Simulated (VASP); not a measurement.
Wanted: the native input for a VASP 6.6.1 run.

```
Task                   : single point
Functional             : PBE
Dispersion             : D3(BJ)
Potentials or basis    : VASP PAW PBE potentials, release 64 (Ta_pv, C)
Cutoff                 : 520 eV
k mesh                 : 18 × 18 × 10
Occupations            : gaussian, width 0.1 eV
Spin                   : no spin polarisation
Dipole correction      : no
Further INCAR settings : ALGO = Fast; EDIFF = 1e-06; NBANDS = 20
```

The structure of Ta2C lies in POSCAR:

```
Ta2C
1.0
    3.0972104828      0.0000000000      0.0000000000
   -1.5486052414      2.6822629590      0.0000000000
    0.0000000000      0.0000000000      4.9241329073
Ta C
2 1
Direct
    0.3333333333      0.6666666667      0.2540920407
    0.6666666667      0.3333333333      0.7459079593
    0.0000000000      0.0000000000      0.0000000000
```

The cell comes from a database or a generator and needn't be the stable form of this composition.

One way to write it, as run:

INCAR

```
SYSTEM = Ta2C
PREC = Accurate ; ENCUT = 520
EDIFF = 1E-6 ; ISMEAR = 0
SIGMA = 0.1 ; LREAL = .False.
LASPH = .True. ; NELM = 100
ALGO = Fast ; ISIF = 2
LWAVE = .False. ; LCHARG = .False.
GGA = PE ; IVDW = 12
NBANDS = 20
```

KPOINTS

```
Automatic mesh
0
Gamma
  18 18 10
  0 0 0
```

Potentials or basis: VASP PAW PBE potentials, release 64 (Ta_pv, C).

The run is started by

```bash
$ cat potpaw_PBE.64/Ta_pv/POTCAR potpaw_PBE.64/C/POTCAR > POTCAR
$ mpirun -np 1 vasp_std > vasp.out
```

It gave:

| Quantity | Value |
| --- | --- |
| Pressure | 0.4 GPa |
| Largest force | 0.039 eV/Å |
| Band gap on the k mesh | none (metal or under the smearing width) |
| Dispersion energy per atom | -0.517 eV |

Caveat: pairwise dispersion overbinds metals, which lowers pressure and volume.

Run time: 6.3 min on 1 thread of AMD EPYC 7R43 64-Core Processor (Zen 3) (shared host), peak memory 0.33 GiB.
